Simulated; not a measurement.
A 4-atom cell of KI (P6_3/mmc) from a materials database, relaxed with r2SCAN, was run under altered settings. All numbers are computed, without spin polarisation but where a row says otherwise.

```yaml
crystal:
  lattice:
    - [2.44984, -4.24281, 0.00000]
    - [2.44984, 4.24281, 0.00000]
    - [0.00000, 0.00000, 8.59082]
  atoms:
    - { symbol: K, position: [0.50000, 0.50000, 0.50000] }
    - { symbol: K, position: [0.50000, 0.50000, 0.00000] }
    - { symbol: I, position: [0.83340, 0.16660, 0.25000] }
    - { symbol: I, position: [0.16660, 0.83340, 0.75000] }
```

The base run's other keys:
```yaml
kpoints:
  mp_grid: { grid: [6, 6, 2] }
hamiltonian:
  xc: pbe
scf:
  occupations: { method: fixed }
  n_extra_bands: 5
```

It takes 7 iterations with 3491 plane waves at 420 eV and 26 k points, and leaves a mean stress of +0.45 GPa. The gap over this mesh is 3.858 eV. It ran on 4 threads of Arm Neoverse V1 (shared host).

Outcomes, with energy and stress as changes against the base:
```
                                              setting    outcome  ΔF (meV/atom)  Δ mean stress (GPa)  gap on the mesh (eV)  iterations  wall time
                        scf.occupations: gaussian 0.2  converged            0.0                 0.00                 3.858           7      2.4 s
                           hamiltonian.dispersion: d4  converged           -151                -0.67                 3.858           7      2.4 s
          hamiltonian.xc: r2scan (cutoff then 500 eV)  converged              –                -0.43                 4.495           6      5.1 s
                                 scf.n_extra_bands: 1  converged            0.0                 0.00                 3.858           7      2.1 s
                                scf.mixing.beta: 0.05  converged            0.0                 0.00                 3.858          10      2.7 s
hamiltonian.pseudopotentials: nc (cutoff then 952 eV)  converged              –                 0.00                 3.854           7      6.1 s
                     scf.occupations: fermi_dirac 0.5  converged           -5.4                +0.05                 3.862           6      2.2 s
                            scf.occupations: cold 0.2  converged            0.0                 0.00                 3.858           7      2.4 s
                      scf.mixing.preconditioner: none  converged            0.0                 0.00                 3.858           7      2.3 s
                            scf.occupations: cold 0.5  converged            0.0                 0.00                 3.858           7      2.5 s
               scf.occupations: methfessel_paxton 0.5  converged            0.0                 0.00                 3.858           7      2.4 s
```
A dash marks a value that wasn't obtained or can't be compared. Stress is positive in compression. The base took 3.1 s.

- hamiltonian.dispersion: d4. The free energy moves by -151 meV an atom, the mean stress by -0.67 GPa and the gap on the mesh by 0.000 eV (to 3.858). A pairwise correction adds to energy, forces and stress and leaves the bands alone.
- hamiltonian.xc: r2scan. The cutoff follows the functional, from 420 to 500 eV. The mean stress moves by -0.43 GPa and the gap on the mesh by +0.638 eV (to 4.495). It's another functional on the same cell, so totals aren't comparable.
- scf.occupations: fermi_dirac 0.5. The free energy moves by -5.4 meV an atom, the mean stress by +0.05 GPa and the gap on the mesh by +0.004 eV (to 3.862). The term −TS is -36 meV an atom. A width of 0.5 eV moves electrons across a gap of 3.86 eV: this is no longer the ground state.

Within 1 meV an atom, 0.1 GPa and 0.005 eV of the base stay: scf.occupations: gaussian 0.2; scf.n_extra_bands: 1; scf.mixing.beta: 0.05; scf.occupations: cold 0.2; scf.mixing.preconditioner: none; scf.occupations: cold 0.5; scf.occupations: methfessel_paxton 0.5.

No spin-orbit coupling is included; it can move band edges with weight on the heavy atoms by tenths of an eV.
